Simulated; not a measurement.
Y:

```
Y
1.0
     0.00000    2.55199    2.55199
     2.55199    0.00000    2.55199
     2.55199    2.55199    0.00000
Y
1
Direct
  0.00000 0.00000 0.00000
```

This isn't the form of Y at room conditions, which is hcp.

```yaml
Program: an electronic-structure code
Task: relaxation of cell and atoms
Functional: RPBE
Dispersion: D3(BJ)
Potentials_or_basis: built-in PAW
Cutoff: "420 eV (not typed: the program's choice for these potentials)"
k_mesh: 9 × 9 × 9
Occupations: fermi-dirac, width 0.05 eV
Spin: no spin polarisation
```

At the start: volume 33.24 Å³/atom.

Where does the relaxation end?

It ends after 7 steps and the volume is 21.89 Å³/atom (-34.1 %); space group Fm-3m (No. 225, to 0.05 Å).

Step by step:
```
step  energy change (eV)  largest force (eV/Å)  volume (Å³)
   1              0.0000                0.0000        33.24
   2             -0.4384                0.0000        28.58
   3             -0.7188                0.0000        24.40
   4             -0.7700                0.0000        21.00
   5             -0.7788                0.0000        21.96
   6             -0.7789                0.0000        21.89
   7             -0.7785                0.0000        21.89
```

Final structure:
```
CELL_PARAMETERS angstrom
0.00000 2.22029 2.22029
2.22029 0.00000 2.22029
2.22029 2.22029 0.00000
ATOMIC_POSITIONS crystal
Y 0.00000 0.00000 0.00000
```

Caveat: the volume moved by over 15 %; the plane-wave basis is chosen anew once the cell has moved, so the energies of steps on either side of that aren't comparable; pairwise dispersion overbinds metals, which lowers pressure and volume; the PAW data sets come from PBE, with cores solved anew for the run's functional, which leaves a small shift of forces and pressure.

Time and hardware: the RPBE+D3(BJ) cell relaxation behind this needed 3.5 s of wall time on 2 threads of Arm Neoverse V1, with a peak memory of 0.29 GiB. The command was `dft run input.yaml --threads 2 --pin off --max-ram 5632MiB --backend cpu --events-out ev --progress --plain --runs-dir out`. The host was shared, so the time is rough. The program was a development build.
